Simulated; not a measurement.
Convergence notes, G0W0 on Li3Bi (Fm-3m)

Li3Bi (Fm-3m) from a database of computed structures, relaxed with r2SCAN; one-shot G0W0 without spin-orbit coupling. (Simulation; spin polarisation is off.)

```yaml
crystal:
  lattice:
    - [0.00000, 3.35069, 3.35069]
    - [3.35069, 0.00000, 3.35069]
    - [3.35069, 3.35069, 0.00000]
  atoms:
    - { symbol: Li, position: [0.75000, 0.75000, 0.75000] }
    - { symbol: Li, position: [0.50000, 0.50000, 0.50000] }
    - { symbol: Li, position: [0.25000, 0.25000, 0.25000] }
    - { symbol: Bi, position: [0.00000, 0.00000, 0.00000] }
```

Gaps are read over the mesh points alone. G0W0 here is at a finite number of bands, screening cutoff and k mesh, not at the basis limit.
```json
{"start": "r2SCAN", "potentials": "PAW", "frequency model": "contour deformation", "mesh": "4×4×4", "empty bands": "122", "screening cutoff (eV)": "80", "Kohn-Sham gap (eV)": "0.76", "G0W0 gap (eV)": "0.95", "rough cost": "29 core-seconds"}
{"start": "r2SCAN", "potentials": "PAW", "frequency model": "contour deformation", "mesh": "4×4×4", "empty bands": "283", "screening cutoff (eV)": "140", "Kohn-Sham gap (eV)": "0.76", "G0W0 gap (eV)": "1.06", "rough cost": "2 core-minutes"}
{"start": "r2SCAN", "potentials": "PAW", "frequency model": "contour deformation", "mesh": "4×4×4", "empty bands": "519", "screening cutoff (eV)": "210", "Kohn-Sham gap (eV)": "0.76", "G0W0 gap (eV)": "1.10", "rough cost": "9 core-minutes"}
{"start": "HSE06", "potentials": "PAW", "frequency model": "contour deformation", "mesh": "4×4×4", "empty bands": "283", "screening cutoff (eV)": "140", "Kohn-Sham gap (eV)": "0.82", "G0W0 gap (eV)": "1.09", "rough cost": "5 core-minutes"}
{"start": "LDA", "potentials": "PAW", "frequency model": "contour deformation", "mesh": "4×4×4", "empty bands": "283", "screening cutoff (eV)": "140", "Kohn-Sham gap (eV)": "0.41", "G0W0 gap (eV)": "0.85", "rough cost": "110 core-seconds"}
{"start": "PBE", "potentials": "PAW", "frequency model": "contour deformation", "mesh": "4×4×4", "empty bands": "283", "screening cutoff (eV)": "140", "Kohn-Sham gap (eV)": "0.36", "G0W0 gap (eV)": "0.87", "rough cost": "80 core-seconds"}
{"start": "r2SCAN", "potentials": "PAW", "frequency model": "Godby-Needs pole", "mesh": "4×4×4", "empty bands": "283", "screening cutoff (eV)": "140", "Kohn-Sham gap (eV)": "0.76", "G0W0 gap (eV)": "1.07", "rough cost": "110 core-seconds"}
{"start": "r2SCAN", "potentials": "PAW", "frequency model": "contour deformation", "mesh": "6×6×6", "empty bands": "122", "screening cutoff (eV)": "80", "Kohn-Sham gap (eV)": "0.77", "G0W0 gap (eV)": "0.98", "rough cost": "2.5 core-minutes"}
{"start": "r2SCAN", "potentials": "norm-conserving", "frequency model": "contour deformation", "mesh": "4×4×4", "empty bands": "283", "screening cutoff (eV)": "140", "Kohn-Sham gap (eV)": "0.76", "G0W0 gap (eV)": "1.08", "rough cost": "3 core-minutes"}
```

Over the mesh points the r2SCAN gap of 0.76 eV becomes a quasiparticle gap of 1.10 eV (Γ to X), a change of +0.34 eV. Renormalisation factors Z lie between 0.73 and 0.77.

Raising bands and cutoff together moves the gap by +0.11 eV (80 to 140 eV), then +0.04 eV (140 to 210 eV); the last step is small, which bounds nothing strictly. Starting from HSE06 (0.82 eV against r2SCAN's 0.76 eV) gives 1.09 eV, +0.03 eV from G0W0@r2SCAN at the same screening cutoff. Starting from LDA (0.41 eV against r2SCAN's 0.76 eV) gives 0.85 eV, -0.21 eV from G0W0@r2SCAN at the same screening cutoff. Starting from PBE (0.36 eV against r2SCAN's 0.76 eV) gives 0.87 eV, -0.19 eV from G0W0@r2SCAN at the same screening cutoff. The Godby-Needs plasmon pole differs from contour deformation by +0.01 eV. A 6×6×6 mesh in place of 4×4×4 changes the opening over r2SCAN by +0.03 eV (the gap on the mesh by +0.03 eV). Norm-conserving potentials (wave cutoff 1034 eV against 500 eV) shift the quasiparticle gap by +0.02 eV and the r2SCAN gap by 0.00 eV. r2SCAN runs take a wave cutoff of 500 eV.

Hardware used for the timed runs behind this: 2 threads of Arm Neoverse V2. The hosts were shared with other jobs. The program was a development build.
